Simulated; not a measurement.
## One structure, 4 elements: WO2, WS2, WSe2, Te2W

Plane-wave DFT with scalar-relativistic PAW potentials, cutoff 420 eV, Γ-centred meshes chosen by cell and gap, Gaussian smearing with energies taken to zero width. Every cell was relaxed (cell and atoms) in a run of its own, within the symmetry of its start. Functional: PBEsol.

All members share space group R3m and the same sites; only the element on one set of sites changes (O, S, Se, Te). Members needn't be the stable form of their composition. Energies over the elements, where given, are against the elements' standard states in the same functional (H₂, N₂, O₂ and halogens uncorrected, Hg as a solid). The first member:

Space group R3m:H (No. 160). a = 2.808 Å, b = 2.808 Å, c = 16.811 Å, α = 90.00°, β = 90.00°, γ = 120.00°
```json
{"atom": "W", "site": "3a", "symmetry": "3m", "x": "0.0000", "y": "0.0000", "z": "0.0002"}
{"atom": "O", "site": "3a", "symmetry": "3m", "x": "0.3333", "y": "0.6667", "z": "0.2606"}
{"atom": "O", "site": "3a", "symmetry": "3m", "x": "0.6667", "y": "0.3333", "z": "0.0732"}
```

Q: How do size, gap and binding change down the group?

A:
```tsv
compound	V (Å³/atom)	a (Å)	c (Å)	gap on mesh (eV)	energy over elements (eV/atom)
WO2	12.76	2.808	16.811	1.21	-2.023
WS2	18.26	3.147	19.155	1.16	-0.909
WSe2	20.59	3.272	19.979	1.11	-0.593
Te2W	25.14	3.501	21.315	0.99	-0.083
```

Over the series the volume grows at each step down the group; the gap narrows; binding against the elements weakens. The p levels of the anion rise down the group and lift the valence band, the usual cause of such narrowing. Less electronegative, larger anions gain less from charge transfer and lattice energy, in line with the weaker binding.

Spin-orbit coupling is left out, which matters for the bands of heavy elements. Each cell of Te2W, WO2, WS2, WSe2 holds layers, and where no dispersion correction was added their binding is poorly described.

Run times: 9 timed runs behind this took 3.1 s to 3.7 min of wall time each (median 6.6 s), on 1 to 8 threads of Intel Xeon Platinum 8488C (Sapphire Rapids) or virtual AMD Turin (Zen 5), where recorded. Launch command of the longest: `dft run input.yaml --threads 1 --pin off --max-ram 2560MiB --backend cpu --events-out ev --progress --plain --runs-dir out`. Some hosts were shared with other jobs. The program was a development build.
